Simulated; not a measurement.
## NbIr$_{3}$ from LDA upwards

The starting cell is an entry of the Crystallography Open Database (1959):

```
Nb Ir
1.0
     3.89300    0.00000    0.00000
     0.00000    3.89300    0.00000
     0.00000    0.00000    3.89300
Nb Ir
1 3
Direct
  0.00000 0.00000 0.00000
  0.00000 0.50000 0.50000
  0.50000 0.00000 0.50000
  0.50000 0.50000 0.00000
```

Atoms and cell were relaxed at zero pressure with plane-wave PAW DFT (one set of PAW datasets, made under PBE, for all functionals; 420 eV; 8×8×8 Γ-centred mesh, fermi-dirac occupations of width 0.100 eV; no spin polarisation, no spin-orbit coupling, no dispersion correction), keeping the symmetry (Pm-3m, No. 221).

Which functional gives the smallest cell, and how wide is the spread?

The relaxed conventional cells:

```tsv
functional	a (Å)	volume (Å³/atom)	formation energy (eV/atom)
LDA	3.861	14.39	-0.628
PBEsol	3.882	14.62	-0.622
PBE	3.922	15.08	-0.616
the entry	3.893	14.75	–
```

LDA gives the smallest volume and PBE the largest, 4.7 % more, the usual order, since LDA overbinds and PBE's gradient terms loosen the lattice. Against the entry's volume: LDA -2.4 %, PBEsol -0.9 %, PBE +2.2 %. No verdict is drawn from this: the entry is old or was flagged in a check, so the entry may be off as well as the functionals. The formation energies span 0.01 eV an atom, lowest under LDA.

Caveats: each relaxation keeps the start's symmetry, so a distorted cell may lie lower; computed cells are at 0 K with fixed nuclei, while the entry holds thermal expansion, often some tenths of a per cent in volume and more in soft crystals; no spin-orbit coupling, which moves formation energies of heavy elements; formation energies are at zero smearing against the elements' usual phases under the same functional, gases as free molecules, uncorrected.

Run times: 4 timed runs behind this (inputs of 4 atoms) took 12 to 21 s of wall time each, on 2 threads of Intel Xeon Platinum 8259CL (Skylake/Cascade Lake). Launch command: `dft run input.yaml --threads 2 --pin off --max-ram 5632MiB --backend cpu --events-out ev --progress --plain --runs-dir out`. The hosts were shared, so the times are rough. The program was a development build.
